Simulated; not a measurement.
Elastic constants of CsH (Fm-3m), step by step

```
CELL_PARAMETERS angstrom
0.00000 3.12509 3.12509
3.12509 0.00000 3.12509
3.12509 3.12509 0.00000
ATOMIC_POSITIONS crystal
Cs 0.00000 0.00000 0.00000
H 0.50000 0.50000 0.50000
```

Computed, not measured; unless marked otherwise by PBEsol, all-electron LAPW, scalar-relativistic. k mesh 8×8×8, fixed occupations, basis error target 0.5 meV/atom. The cell was relaxed by PAW under this functional, which moved its volume by -6 % from the database entry's.

The cell is cubic and carries a residual pressure of 0.02 GPa at this level. Each strain component that symmetry leaves independent is applied at ±0.005 and ±0.01, the ions relax wherever a strain frees them, and the stress (tension positive, GPa) is read. Shears are engineering strains, γ = 2ε.

```json
{"strain": "xx", "size": "-0.01", "σxx": "-0.2992", "σyy": "-0.0392", "σzz": "-0.0392", "σyz": "0.0000", "σxz": "0.0000", "σxy": "0.0000"}
{"strain": "xx", "size": "-0.005", "σxx": "-0.1550", "σyy": "-0.0292", "σzz": "-0.0292", "σyz": "0.0000", "σxz": "0.0000", "σxy": "0.0000"}
{"strain": "xx", "size": "+0.005", "σxx": "0.1089", "σyy": "-0.0090", "σzz": "-0.0090", "σyz": "0.0000", "σxz": "0.0000", "σxy": "0.0000"}
{"strain": "xx", "size": "+0.01", "σxx": "0.2294", "σyy": "0.0012", "σzz": "0.0012", "σyz": "0.0000", "σxz": "0.0000", "σxy": "0.0000"}
{"strain": "yz", "size": "-0.01", "σxx": "-0.0185", "σyy": "-0.0192", "σzz": "-0.0192", "σyz": "-0.0540", "σxz": "0.0000", "σxy": "0.0000"}
{"strain": "yz", "size": "-0.005", "σxx": "-0.0190", "σyy": "-0.0192", "σzz": "-0.0192", "σyz": "-0.0270", "σxz": "0.0000", "σxy": "0.0000"}
{"strain": "yz", "size": "+0.005", "σxx": "-0.0190", "σyy": "-0.0192", "σzz": "-0.0192", "σyz": "0.0270", "σxz": "0.0000", "σxy": "0.0000"}
{"strain": "yz", "size": "+0.01", "σxx": "-0.0185", "σyy": "-0.0192", "σzz": "-0.0192", "σyz": "0.0540", "σxz": "0.0000", "σxy": "0.0000"}
```

The slope is [8(σ(+δ) − σ(−δ)) − (σ(+2δ) − σ(−2δ))]/(12δ), and the program imposes the crystal's symmetry on the matrix.

Question: What are the independent elastic constants?

Answer: C11 = 26.4, C12 = 2.0, C44 = 5.4 GPa.

Question: Do they meet the Born conditions?

Answer: C11 − C12 = 24.4, C11 + 2C12 = 30.4 and C44 = 5.4 GPa must all be positive, so the crystal is elastically stable; that says nothing yet of its phonons.

Question: What moduli does a random aggregate of grains have?

Answer: B = (C11 + 2C12)/3 = 10.1 GPa. G_V = (C11 − C12 + 3C44)/5 = 8.1 and G_R = 5(C11 − C12)C44/(4C44 + 3(C11 − C12)) = 6.9, so G_H = 7.5 GPa. Then E = 9BG/(3B + G) = 18.1 GPa, ν = (3B − 2G)/(6B + 2G) = 0.202 and B/G = 1.35, on the brittle side of Pugh's 1.75 (a rule of thumb, made for metals; it doesn't predict ductility here).

Question: With the density of 3.643 g/cm³, how fast does sound travel, and what Debye temperature follows?

Answer: 

| direction | slow (m/s) | middle (m/s) | fast (m/s) |
| --- | --- | --- | --- |
| [100] | 1217 | 1217 | 2691 |
| [110] | 1217 | 1828 | 2319 |
| [111] | 1650 | 1650 | 2181 |

The mean of v⁻³ over directions and branches gives v_m = 1560 m/s and θ_D = (ħ/k_B) v_m (6π²n)^(1/3) = 149 K, n being atoms per volume. Young's modulus spans 14 to 26 GPa over directions, and the universal anisotropy index is 0.84.

Question: How far do the constants move if PAW replaces LAPW in the same cell?

Answer: 

```csv
constant,LAPW (GPa),PAW (GPa),difference
C11,26.4,26.4,0.0
C12,2.0,2.0,0.0
C44,5.4,5.4,0.0
```

Question: How far do the constants move if all-electron PAW (datasets made for the crystal) replaces LAPW in the same cell?

Answer: 

```tsv
constant	LAPW (GPa)	all-electron PAW (datasets made for the crystal) (GPa)	difference
C11	26.4	26.4	0.0
C12	2.0	2.0	0.0
C44	5.4	5.4	0.0
```

Caveats: the frozen-core PAW files of the compared runs were fitted under PBE, their cores solved anew for this functional.

Run times: 3 timed runs behind this (PBEsol elastic-constant; inputs of 2 atoms) took 10 to 31 s of wall time each, on one thread of AMD EPYC 9R14 (Zen 4). Launch command: `dft run input.yaml --threads 1 --pin off --max-ram 2560MiB --backend cpu --events-out ev --progress --plain --runs-dir out`. The hosts were shared with other jobs. The program was a development build.
